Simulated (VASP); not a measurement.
# TiSe2 (P-3m1) in VASP: settings compared

Aim: see how the results for TiSe2 move with the level of theory and the settings. Levels: RPBE+D4, revPBE+D3, revPBE+D3(BJ). Tasks: relaxation of cell and atoms.

The COD entry that gives the cell may itself be a prediction, so a difference from it is no test against experiment.

Program: VASP 6.6.1. These are calculated values, not measurements. Logs are shortened: lines on timing, memory, paths and dates and some standing lists are left out, and cuts for length are marked.

## 1. The crystal as given

It takes space group P-3m1 (No. 164, trigonal). Conventional cell: a = 3.536 Å, b = 3.536 Å, c = 6.004 Å, α = 90.00°, β = 90.00°, γ = 120.00°. Around Se (site symmetry 3m) lie 3 Ti at 2.55 Å. Ti (site symmetry -3m) is surrounded by 6 Se at 2.55 Å.

## 2. Relaxation of cell and atoms, RPBE+D4

INCAR reads:

```
ALGO = Normal
EDIFF = 1E-6
EDIFFG = -0.01
ENCUT = 600
GGA = RP
IBRION = 2
ISIF = 3
ISMEAR = -1
IVDW = 13
LASPH = True
LCHARG = False
LREAL = False
LWAVE = False
NELM = 100
NSW = 40
PREC = Accurate
SIGMA = 0.05
```

KPOINTS reads:

```
k-points
0
Gamma
  9 9 5
```

POSCAR reads:

```
TiSe2
1.0
    3.5360000000      0.0000000000      0.0000000000
   -1.7680000000      3.0622658278      0.0000000000
    0.0000000000      0.0000000000      6.0040000000
Se Ti
2 1
Direct
    0.6666666667      0.3333333333      0.7448000000
    0.3333333333      0.6666666667      0.2552000000
    0.0000000000      0.0000000000      0.0000000000
```

Potentials or basis: VASP PAW PBE potentials, release 64 (Se, Ti_sv).

On the command line:

```sh
$ cat potpaw_PBE.64/Se/POTCAR potpaw_PBE.64/Ti_sv/POTCAR > POTCAR
$ mpirun -np 1 vasp_std > vasp.out
```

OUTCAR:

```text
EDIFF = 1E-6
   EDIFFG = -0.01
   ENCUT = 600
   GGA = RP
   IBRION = 2
   ISIF = 3
   ISMEAR = -1
   IVDW = 13
   LASPH = True
   LREAL = False
   NELM = 100
   NSW = 40
   PREC = Accurate

 ion  position               nearest neighbor table
   1  0.667  0.333  0.745-   3 2.55   3 2.55   3 2.55
   2  0.333  0.667  0.255-   3 2.55   3 2.55   3 2.55
   3  0.000  0.000  0.000-   1 2.55   2 2.55   1 2.55   2 2.55   1 2.55   2 2.55

  LATTYP: Found a hexagonal cell.
 ALAT       =     3.5360000000
 C/A-ratio  =     1.6979638009

  Lattice vectors:

 A1 = (   3.5360000000,   0.0000000000,   0.0000000000)
 A2 = (  -1.7680000000,   3.0622658278,   0.0000000000)
 A3 = (   0.0000000000,   0.0000000000,   6.0040000000)

Analysis of symmetry for initial positions (statically):
=====================================================================
 Subroutine PRICEL returns:
 Original cell was already a primitive cell.

 Routine SETGRP: Setting up the symmetry group for a
 hexagonal supercell.

 Subroutine GETGRP returns: Found 12 space group operations
 (whereof 12 operations were pure point group operations)
 out of a pool of 24 trial point group operations.

The static configuration has the point symmetry D_3d.

Analysis of symmetry for dynamics (positions and initial velocities):
=====================================================================
 Subroutine PRICEL returns:
 Original cell was already a primitive cell.

 Routine SETGRP: Setting up the symmetry group for a
 hexagonal supercell.

 Subroutine GETGRP returns: Found 12 space group operations
 (whereof 12 operations were pure point group operations)
 out of a pool of 24 trial point group operations.

The dynamic configuration has the point symmetry D_3d.

 Subroutine INISYM returns: Found 12 space group operations
 (whereof 12 operations are pure point group operations),
 and found     1 'primitive' translations

----------------------------------------------------------------------------------------

                                     Primitive cell

  volume of cell :      65.0123

  direct lattice vectors                    reciprocal lattice vectors
     3.536000000  0.000000000  0.000000000     0.282805430  0.163277791  0.000000000
    -1.768000000  3.062265828  0.000000000     0.000000000  0.326555582  0.000000000
     0.000000000  0.000000000  6.004000000     0.000000000  0.000000000  0.166555630

  length of vectors
     3.536000000  3.536000000  6.004000000     0.326555582  0.326555582  0.166555630

  position of ions in fractional coordinates (direct lattice)
     0.666666667  0.333333333  0.744800000
     0.333333333  0.666666667  0.255200000
     0.000000000  0.000000000  0.000000000

  ion indices of the primitive-cell ions
   primitive index   ion index
[... 86 lines left out ...]
   NELECT =      24.0000    total number of electrons
   NUPDOWN=      -1.0000    fix difference up-down
   EMIN   =  10.00;   EMAX   =-10.00  energy-range for DOS
   EFERMI =   0.00;   METHOD = LEGACY
   ISMEAR =    -1;   SIGMA  =   0.05  broadening in eV -4-tet -1-fermi 0-gaus
   EFERMI_NEDOS =   21; number of points for ismear=-14 and -15
   IALGO  =     38    algorithm
   IMIX   =      4    mixing-type and parameters
     AMIX     =   0.40;   BMIX     =  1.00
     AMIX_MAG =   1.60;   BMIX_MAG =  1.00
  volume/ion in A,a.u.               =      21.67       146.24
  Fermi-wavevector in a.u.,A,eV,Ry     =   1.174393  2.219280 18.765127  1.379198
  Thomas-Fermi vector in A             =   2.310790
   LORBIT       =      0    0 simple, 1 ext, 2 COOP (PROOUT), +10 PAW based schemes
   GGA     = RP    functional components
   LHFCALC =     F    Hartree Fock is set to
   AEXX    =    0.0000 exact exchange contribution
   IVDW    =    13    specifies the selected vdW correction
   LEPSILON=     F    determine dielectric tensor
   LRPA    =     F    only Hartree local field effects (RPA)
 conjugate gradient relaxation of ions
 non-spin polarized calculation
  energy-cutoff  :      600.00
  volume of cell :       65.01
 maximum number of plane-waves:      2193
   NGX = 15   NGY = 15   NGZ = 23

--------------------------------------- Ionic step        1  -------------------------------------------

 number of electron      24.0000001 magnetization

 Free energy of the ion-electron system (eV)
  ---------------------------------------------------
  ext. energy  EPLUGINS =         0.00000000
  ---------------------------------------------------
  free energy    TOTEN  =       -17.05038498 eV

  energy without entropy =      -17.04389555  energy(sigma->0) =      -17.04714027

------------------------ aborting loop because EDIFF is reached ----------------------------------------

  DFT-D4 for vdW energy calculation

  Edisp (eV):   -2.02562
[... 73 lines left out ...]
--------------------------------------- Ionic step        3  -------------------------------------------

 number of electron      24.0000003 magnetization

 E-fermi :   5.1832     XC(G=0):  -9.9945

 val. band max:        5.1499525145   @ k =   0.4444   0.0000   0.4000
 cond. band min:       5.2035820620   @ k =   0.0000   0.4444   0.2000
 fundamental gap:      0.0536295475
 Fermi energy:         5.1831777807

 k-point     1 :       0.0000    0.0000    0.0000
  band No.  band energies     occupation
      1     -52.5023      2.00000
      2     -28.6657      2.00000
      3     -28.6500      2.00000
      4     -28.6500      2.00000
      5      -8.9004      2.00000
      6      -7.4156      2.00000
[... 481 lines left out ...]
  FREE ENERGIE OF THE ION-ELECTRON SYSTEM (eV)
  ---------------------------------------------------
  free  energy   TOTEN  =       -19.0870328803 eV

  energy  without entropy=      -19.0807260349  energy(sigma->0) =      -19.08387946

[... ionic steps 4 to 9 ...]

--------------------------------------- Ionic step       10  -------------------------------------------

 number of electron      24.0000002 magnetization

------------------------ aborting loop because EDIFF is reached ----------------------------------------
[... 77 lines left out ...]
--------------------------------------- Ionic step       12  -------------------------------------------

 number of electron      24.0000002 magnetization

 Free energy of the ion-electron system (eV)
  ---------------------------------------------------
  ext. energy  EPLUGINS =         0.00000000
  ---------------------------------------------------
  free energy    TOTEN  =       -16.94989022 eV

  energy without entropy =      -16.94337235  energy(sigma->0) =      -16.94663128

 E-fermi :   5.4968     XC(G=0): -10.1921

 val. band max:        5.4590637464   @ k =   0.4444   0.0000   0.4000
 cond. band min:       5.5063087157   @ k =   0.0000   0.4444   0.2000
 fundamental gap:      0.0472449693
 Fermi energy:         5.4968459861

 k-point     1 :       0.0000    0.0000    0.0000
  band No.  band energies     occupation
      1     -52.1587      2.00000
      2     -28.3193      2.00000
      3     -28.3061      2.00000
      4     -28.3061      2.00000
      5      -8.6870      2.00000
      6      -7.0545      2.00000
[... 481 lines left out ...]
  FREE ENERGIE OF THE ION-ELECTRON SYSTEM (eV)
  ---------------------------------------------------
  free  energy   TOTEN  =       -19.1031262306 eV

  energy  without entropy=      -19.0966083604  energy(sigma->0) =      -19.09986730

 reached required accuracy - stopping structural energy minimisation
```

Wall time 3.5 min (1 thread of Intel Xeon 6975P-C (Granite Rapids), shared host); peak memory 0.24 GiB.

Results:

- Free energy: -19.1031 eV
- Relaxed volume: 20.48 Å³/atom
- Relaxed cell: a = 3.484 Å, b = 3.484 Å, c = 5.844 Å, α = 90.00°, β = 90.00°, γ = 120.00°
- Space group after relaxing (to 0.05 Å): P-3m1 (No. 164)
- Energy gained by relaxing: 9.0 meV/atom
- Ionic steps: 12
- Pressure after relaxing: 0.0 GPa
- Largest force after relaxing: 0.004 eV/Å
- Band gap on the k mesh: none (metal or under the smearing width)
- Dispersion energy per atom: -0.718 eV

Forces on the atoms (eV/Å):
```
Se   0.000  0.000  0.004
Se   0.000  0.000 -0.004
Ti   0.000  0.000  0.000
```

Step by step:
```
step  energy change (eV)  largest force (eV/Å)  pressure (GPa)  volume (Å³)
   1              0.0000                0.1491           -1.54        65.01
   2             -0.0109                0.3401            0.64        63.07
   3             -0.0110                0.3243            0.47        63.22
   4             -0.0186                0.1271            0.01        62.80
   5             -0.0193                0.0488           -0.17        62.63
   6             -0.0227                0.0407           -0.11        62.29
   7             -0.0266                0.0193            0.04        61.65
   8             -0.0210                0.0439            0.48        60.36
   9             -0.0271                0.0174            0.14        61.40
  10             -0.0271                0.0152            0.14        61.35
  11             -0.0269                0.0430           -0.28        61.59
  12             -0.0271                0.0040           -0.01        61.43
```

Final structure:
```
Se Ti
1.0
     3.48386    0.00000    0.00000
    -1.74193    3.01711    0.00000
     0.00000    0.00000    5.84450
Se Ti
2 1
Direct
  0.66667 0.33333 0.73388
  0.33333 0.66667 0.26612
  0.00000 0.00000 0.00000
```

Caveat: the PAW data sets were made with another functional, which shifts forces and pressure a little.

## 3. Relaxation of cell and atoms, revPBE+D3

INCAR reads:

```
PREC = Accurate
ENCUT = 600
EDIFF = 1E-6
ISMEAR = -1
SIGMA = 0.05
LREAL = F
LASPH = T
NELM = 100
ALGO = Normal
ISIF = 3
LWAVE = F
LCHARG = F
GGA = RE
IVDW = 11
IBRION = 2
NSW = 40
EDIFFG = -0.005
```

KPOINTS reads:

```
Automatic mesh
0
Gamma
  9 9 5
```

POSCAR is that of step 2.

Potentials or basis: VASP PAW PBE potentials, release 64 (Se, Ti_sv).

On the command line:

```sh
$ cat potpaw_PBE.64/Se/POTCAR potpaw_PBE.64/Ti_sv/POTCAR > POTCAR
$ mpirun -np 1 vasp_std > vasp.out
```

It took 1.7 min on 1 thread of Intel Xeon 6975P-C (Granite Rapids), shared host; peak memory 0.24 GiB.

The run converged. Its results:

```yaml
Free_energy: -18.6494 eV
Relaxed_volume: 22.05 Å³/atom
Relaxed_cell: a = 3.561 Å, b = 3.561 Å, c = 6.022 Å, α = 90.00°, β = 90.00°, γ = 120.00°
Space_group_after_relaxing_to_0.05_Å: P-3m1 (No. 164)
Energy_gained_by_relaxing: 1.9 meV/atom
Ionic_steps: 5
Pressure_after_relaxing: 0.0 GPa
Band_gap_on_the_k_mesh: none (metal or under the smearing width)
Dispersion_energy_per_atom: -0.473 eV
```

Forces on the atoms (eV/Å):
```
Se   0.000  0.000  0.003
Se   0.000  0.000 -0.003
Ti   0.000  0.000  0.000
```

Step by step:
| step | energy change (eV) | largest force (eV/Å) | pressure (GPa) | volume (Å³) |
| --- | --- | --- | --- | --- |
| 1 | 0.0000 | 0.1770 | 1.51 | 65.01 |
| 2 | -0.0008 | 0.2169 | -1.25 | 66.96 |
| 3 | -0.0054 | 0.0316 | 0.04 | 66.02 |
| 4 | -0.0056 | 0.0157 | 0.03 | 66.08 |
| 5 | -0.0057 | 0.0029 | 0.01 | 66.14 |

Final structure:
```cif
data_structure
_symmetry_space_group_name_H-M 'P 1'
_symmetry_Int_Tables_number 1
_cell_length_a 3.5612
_cell_length_b 3.5612
_cell_length_c 6.0217
_cell_angle_alpha 90.000
_cell_angle_beta 90.000
_cell_angle_gamma 120.000
_cell_volume 66.14
loop_
_atom_site_label
_atom_site_type_symbol
_atom_site_fract_x
_atom_site_fract_y
_atom_site_fract_z
_atom_site_occupancy
Se1 Se 0.66667 0.33333 0.74445 1
Se2 Se 0.33333 0.66667 0.25555 1
Ti1 Ti 0.00000 0.00000 0.00000 1
```

Levels at points of the mesh, in eV from the Fermi level:
| k point | band 8 | band 9 | band 10 | band 11 | band 12 | band 13 | band 14 | band 15 | band 16 |
| --- | --- | --- | --- | --- | --- | --- | --- | --- | --- |
| (0.00, 0.00, 0.00) | -2.32 | -2.32 | 0.16 | 0.40 | 0.40 | 0.44 | 0.44 | 0.65 | 3.20 |

Caveat: the PAW data sets were made with another functional, which shifts forces and pressure a little. Zero-point motion and thermal expansion aren't in these numbers.

[end of part 1 of 2]
